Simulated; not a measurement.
# How much do the gradients of H₈PtO₆ depend on the method?

Cell: a Materials Project structure (computed, not necessarily an observed phase), taken as it stands.

```cif
data_structure
_symmetry_space_group_name_H-M 'P 1'
_symmetry_Int_Tables_number 1
_cell_length_a 5.6115
_cell_length_b 5.7218
_cell_length_c 7.3541
_cell_angle_alpha 87.239
_cell_angle_beta 88.420
_cell_angle_gamma 81.506
_cell_volume 233.21
loop_
_atom_site_label
_atom_site_type_symbol
_atom_site_fract_x
_atom_site_fract_y
_atom_site_fract_z
_atom_site_occupancy
H1 H 0.01496 0.98259 0.47005 1
H2 H 0.15531 0.85031 0.27916 1
H3 H 0.08431 0.89970 0.01512 1
H4 H 0.86712 0.18885 0.69900 1
H5 H 0.86767 0.19220 0.01058 1
H6 H 0.52462 0.55352 0.48764 1
H7 H 0.46027 0.43002 0.99671 1
H8 H 0.39247 0.25662 0.57361 1
H9 H 0.77634 0.58832 0.09182 1
H10 H 0.12004 0.40446 0.17790 1
H11 H 0.57162 0.14531 0.29580 1
H12 H 0.62616 0.80668 0.38401 1
H13 H 0.16135 0.47203 0.83889 1
H14 H 0.87954 0.61683 0.84966 1
H15 H 0.51285 0.84773 0.64935 1
H16 H 0.24338 0.94264 0.71728 1
Pt17 Pt 0.00377 0.51580 0.49617 1
Pt18 Pt 0.51749 0.98025 0.99645 1
O19 O 0.12126 0.83224 0.42366 1
O20 O 0.22449 0.84200 0.09260 1
O21 O 0.89555 0.20384 0.56366 1
O22 O 0.83235 0.09236 0.91274 1
O23 O 0.64584 0.67901 0.49912 1
O24 O 0.34015 0.31851 0.99935 1
O25 O 0.35636 0.38213 0.47776 1
O26 O 0.68373 0.64019 0.97660 1
O27 O 0.95873 0.43935 0.23857 1
O28 O 0.63395 0.98931 0.24817 1
O29 O 0.04362 0.59171 0.76682 1
O30 O 0.41109 0.97272 0.72602 1
```

Atoms are numbered from 1 in the order listed; like atoms form one site, named after its first atom.

First run. All values are calculated (DFT, PBE, plane waves and PAW, scalar-relativistic, 420 eV cutoff, Γ-centred 4×4×3 k-points, Fermi–Dirac smearing 0.02 eV), not measured.

```csv
site,atom,V_zz (10²¹ V/m²),η
H5,5,3.82,0.09
H14,14,1.00,0.37
Pt17,17,10.59,0.61
Pt18,18,20.5,0.25
O20,20,-14.02,0.56
O21,21,-13.72,0.71
O22,22,-13.72,0.60
O23,23,-8.02,0.13
O24,24,-12.68,0.70
O25,25,-14.16,0.58
O26,26,-10.40,0.78
O28,28,-16.07,0.52
O29,29,-11.94,0.26
O30,30,-12.35,0.46
```

Second run. The same atoms and settings, except that the functional is r2SCAN and the cutoff is 500 eV.

Question: What does the second run give?

Answer: 

| site | atom | V_zz | η | change of V_zz |
| --- | --- | --- | --- | --- |
| H5 | 5 | 3.74 | 0.09 | -0.08 |
| H14 | 14 | 0.90 | 0.42 | -0.10 |
| Pt17 | 17 | 10.44 | 0.66 | -0.15 |
| Pt18 | 18 | 20.2 | 0.24 | -0.27 |
| O20 | 20 | -14.28 | 0.55 | -0.26 |
| O21 | 21 | -14.04 | 0.70 | -0.32 |
| O22 | 22 | -14.12 | 0.61 | -0.40 |
| O23 | 23 | -8.10 | 0.09 | -0.08 |
| O24 | 24 | -12.93 | 0.69 | -0.25 |
| O25 | 25 | -14.42 | 0.57 | -0.26 |
| O26 | 26 | -10.70 | 0.74 | -0.30 |
| O28 | 28 | -16.33 | 0.52 | -0.26 |
| O29 | 29 | -12.10 | 0.27 | -0.16 |
| O30 | 30 | -12.64 | 0.49 | -0.29 |

The largest change of V_zz is on O22, from -13.72 to -14.12. In per cent, |V_zz| changes by -11 to -2 on H, -1 on Pt, +1 to +3 on O (all sites that start above 0.5). The table leaves out 16 of the 30 sites, with |V_zz| up to 16.03; their tensors move by 0.31 at most along any direction. The statements above cover all sites.

Spin–orbit coupling is left out, which by the program's warning shifts gradients at and beside heavy atoms such as Pt by some per cent, and by up to a factor of two. The lattice is static: at room temperature water may turn and average the couplings of its hydrogen.
For the first run: The largest force is 0.3 eV/Å, so the atoms aren't at the calculated equilibrium and relaxing them would move these values.
For the second run: At this cell the r2SCAN pressure is -6 GPa, so with r2SCAN the cell would shrink if it were relaxed. The entry's cell may itself be off. The largest force is 0.6 eV/Å, so the atoms aren't at the calculated equilibrium and relaxing them would move these values. With these PAW files V_zz is typically within 2 to 3 % of all-electron values, but misses above 10 % occur on Pt.

Timing: of two timed runs behind this (inputs of 30 atoms), the shorter needed 43 s of wall time and the longer 78 s, on one thread of Intel Xeon 6975P-C (Granite Rapids). Launch command: `dft run input.yaml --threads 1 --pin off --max-ram 2560MiB --backend cpu --events-out ev --progress --plain --runs-dir out`. The hosts were shared with other jobs. The program was a development build.
